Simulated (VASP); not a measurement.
# Relaxation of the cell: which ionic threshold (EDIFFG) is enough?

VASP 6.6.1, relaxation of the cell with PBE. Wanted: cell volume within 0.2 %; lattice lengths within 0.1 %; shortest distances from each atom, periodic images included within 0.005 Å.

Each entry is the loosest tested value from which on all tighter ones lie within half of the tolerance of the tightest run of that material's series.

| Material | Cell volume: ionic threshold (EDIFFG) | Lattice lengths: ionic threshold (EDIFFG) | Shortest distances from each atom, periodic images included: ionic threshold (EDIFFG) |
|---|---|---|---|
| CuZn (Pm-3m) | -0.005 | -0.02 | -0.02 |
| GaAs (F-43m) | -0.01 | ≤ -0.05 | ≤ -0.05 |
| CdSe (P6_3mc) | -0.01 | -0.01 | ≤ -0.05 |
| ZnS (F-43m) | -0.01 | -0.01 | -0.02 |
| SnSe (Fm-3m) | -0.02 | -0.02 | -0.02 |
| PbTe (Fm-3m) | -0.02 | -0.02 | -0.02 |
| C (Fd-3m) | -0.02 | -0.02 | ≤ -0.05 |
| AgCl (Pm-3m) | -0.02 | -0.02 | -0.02 |

A ≤ means that even the loosest run tried was enough; a > means that the value before the tightest run was still off, so the need isn't settled.

Wall times: PBE relaxation (7 runs, 2 to 4 atoms), 7 to 74 min each on 1 to 2 MPI ranks; PBE relaxation with spin-orbit coupling (2 atoms), 65 min on 4 MPI ranks. They ran on various Intel Xeon processors. This isn't a like-for-like benchmark. The hosts were shared with other jobs, which can slow a run.
